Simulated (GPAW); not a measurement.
HgSe:

```xyz
2
Lattice="0.0000 3.0390 3.0390 3.0390 0.0000 3.0390 3.0390 3.0390 0.0000" Properties=species:S:1:pos:R:3 pbc="T T T"
Hg    0.0000    0.0000    0.0000
Se    4.5585    4.5585    4.5585
```

```yaml
Program: GPAW 26.7.0
Task: relaxation of cell and atoms
Functional: BLYP
Dispersion: D4
Potentials_or_basis: PAW data sets generated in the run's folder for this functional
Cutoff: 600 eV
Basis: pw
k_mesh: 8 × 8 × 8
Occupations: fermi-dirac, width 0.05 eV
Spin: no spin polarisation
```

At the start: pressure 4.3 GPa; volume 28.07 Å³/atom.

Problem. How do energy, volume and symmetry change on relaxing?

Solution. Over 4 steps the energy falls by 28.7 meV/atom and the volume is 30.33 Å³/atom (+8.1 %); space group F-43m (No. 216, to 0.05 Å).

Step by step:
```csv
step,energy change (eV),largest force (eV/Å),pressure (GPa),volume (Å³)
1,0.0000,0.0000,4.27,56.13
2,-0.0215,0.0000,3.26,57.04
3,-0.0570,0.0000,0.31,60.30
4,-0.0575,0.0000,0.03,60.67
```

Final structure:
```
Hg Se
1.0
     0.00000    3.11875    3.11875
     3.11875    0.00000    3.11875
     3.11875    3.11875    0.00000
Hg Se
1 1
Cartesian
  0.0000 0.0000 0.0000
  4.6781 4.6781 4.6781
```

Caveat: the real-space grid changes only in steps as the cell moves; pairwise dispersion overbinds metals, which lowers pressure and volume.

Time and hardware: the BLYP+D4 cell relaxation behind this (2 atoms in its input) took 2.2 min of wall time on one thread of Arm Neoverse V1. The host was shared with other jobs, which can slow a run.
